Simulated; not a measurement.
## PbBrF: frozen-core PAW against all-electron methods

```yaml
crystal:
  lattice:
    - [4.18000, 0.00000, 0.00000]
    - [0.00000, 4.18000, 0.00000]
    - [0.00000, 0.00000, 7.59000]
  atoms:
    - { symbol: Pb, position: [0.00000, 0.50000, 0.19500] }
    - { symbol: Pb, position: [0.50000, 0.00000, 0.80500] }
    - { symbol: Br, position: [0.00000, 0.50000, 0.65000] }
    - { symbol: Br, position: [0.50000, 0.00000, 0.35000] }
    - { symbol: F, position: [0.50000, 0.50000, 0.00000] }
    - { symbol: F, position: [0.00000, 0.00000, 0.00000] }
```

Atom numbers follow the list: Pb1, Pb2, Br3, Br4, F5, F6.

The conventional cell has a = 4.180 Å, b = 4.180 Å, c = 7.590 Å, α = 90.00°, β = 90.00°, γ = 90.00°. Pb (atom 1) has 4 F at 2.56 Å as nearest neighbours. Around Br (atom 3) lie 5 Pb at 3.18 to 3.45 Å and 4 F at 3.38 Å. F (atom 5) is surrounded by 4 Pb at 2.56 Å.

The cell is COD entry 1010469, as deposited and not checked against the literature; nothing was relaxed. It is an old determination, and later ones may differ.

No spin–orbit coupling, which matters for the heavy atoms here.

Levels of theory: DFT, PBE, PAW with the program's default frozen-core files, scalar-relativistic; DFT, PBE, all-electron PAW with datasets made for the crystal, scalar-relativistic; DFT, PBE, all-electron LAPW, scalar-relativistic.

For PAW: a Γ-centred 6×6×4 k mesh, Fermi–Dirac smearing of 0.02 eV, cutoff 420 eV, no spin polarisation. The crystal-made all-electron datasets (AE datasets) take a cutoff of 260 eV at this cell. LAPW targets a basis error of 1 meV/atom. The runs share mesh, smearing and spin set-up. Plane-wave (PAW) pressures include the program's estimate of the Pulay term.

Stress and pressure are positive in compression.

Spin–orbit coupling is left out, which moves gradients at and beside heavy atoms by some per cent and at worst by a factor of two.

Levels count from the top of the valence band.

```
                             quantity     PAW  AE datasets    LAPW
                       pressure (GPa)    2.26         2.26    2.26
               force on Pb1, z (eV/Å)  -0.021       -0.022  -0.022
               force on Br3, z (eV/Å)  -0.101       -0.101  -0.101
                        band gap (eV)   2.598        2.597   2.597
       highest filled level at R (eV)  -0.350       -0.349  -0.350
         lowest empty level at R (eV)   3.712        3.711   3.710
       highest filled level at Γ (eV)  -0.333       -0.332  -0.332
         lowest empty level at Γ (eV)   3.623        3.621   3.621
       highest filled level at A (eV)  -1.122       -1.122  -1.122
         lowest empty level at A (eV)   4.777        4.774   4.774
field gradient Vzz at Pb1 (10²¹ V/m²)    8.37         8.59       –
field gradient Vzz at Br3 (10²¹ V/m²)   -6.97        -6.94       –
```

PAW's pressure differs from the LAPW value by about 0.01 GPa or less. Datasets made for the crystal and LAPW share parts of one code, so their agreement isn't an independent check.

Cost: 3 timed runs behind this (inputs of 6 atoms) took 23 to 90 s of wall time each, on 2 threads (processor not recorded). The program was a development build.
